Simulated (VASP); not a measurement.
Here is a VASP 6.6.1 calculation.

The input INCAR:

```
SYSTEM = MnS
PREC     = Accurate       ! precision mode
ENCUT    = 520            ! plane-wave cutoff, eV
EDIFF    = 1E-7           ! SCF threshold, eV
ISMEAR   = 0              ! smearing method
SIGMA    = 0.01           ! smearing width, eV
LREAL    = .False.        ! projectors in reciprocal space
LASPH    = .True.         ! aspherical terms in the spheres
NELM     = 150            ! most SCF steps
ALGO     = Normal         ! electronic algorithm
ISIF     = 2              ! what is computed and relaxed
LWAVE    = .False.        ! write WAVECAR
LCHARG   = .False.        ! write CHGCAR
ISPIN    = 2              ! spin polarisation
MAGMOM   = 4 0            ! initial moments
LORBIT   = 11             ! projections on sites
LMAXMIX  = 4              ! l up to which the mixer works
LDAU     = .True.         ! DFT+U
LDAUTYPE = 2            
LDAUL    = 2 -1           ! shell
LDAUU    = 4.5 0          ! U, eV
LDAUJ    = 0 0          
LDAUPRINT= 1            
GGA      = RE             ! functional
NBANDS   = 20             ! bands
```

File KPOINTS:

```
Automatic mesh
0
Gamma
  9 9 9
  0 0 0
```

The input POSCAR:

```
MnS
1.0
    0.0000000000      2.4734634191      2.4734634191
    2.4734634191      0.0000000000      2.4734634191
    2.4734634191      2.4734634191      0.0000000000
Mn S
1 1
Direct
    0.0000000000      0.0000000000      0.0000000000
    0.7500000000      0.7500000000      0.7500000000
```

Potentials or basis: VASP PAW PBE potentials, release 64 (Mn_pv, S).

Launch:

```console
$ cat potpaw_PBE.64/Mn_pv/POTCAR potpaw_PBE.64/S/POTCAR > POTCAR
$ mpirun -np 1 vasp_std > vasp.out
```

(1) Predict the pressure.

(2) What does it give for the band gap on the k mesh?

(3) Estimate the net moment.

(4) Estimate the site moments.

## Answers

(1) 59.8 GPa.

(2) none (metal or under the smearing width).

(3) 4.60 μB per cell.

(4) Mn +4.25; S +0.02 μB.

Caveat: the pressure on the cell as given is tens of GPa; the PAW data sets were made with another functional, which shifts forces and pressure a little; a cell with one magnetic atom can't hold antiferromagnetic order, which such compounds often take.

The revPBE+U single point behind this (2 atoms in its input) needed 23 s on one MPI rank of Intel Xeon 6975P-C (Granite Rapids). The host was shared with other jobs, which can slow a run.
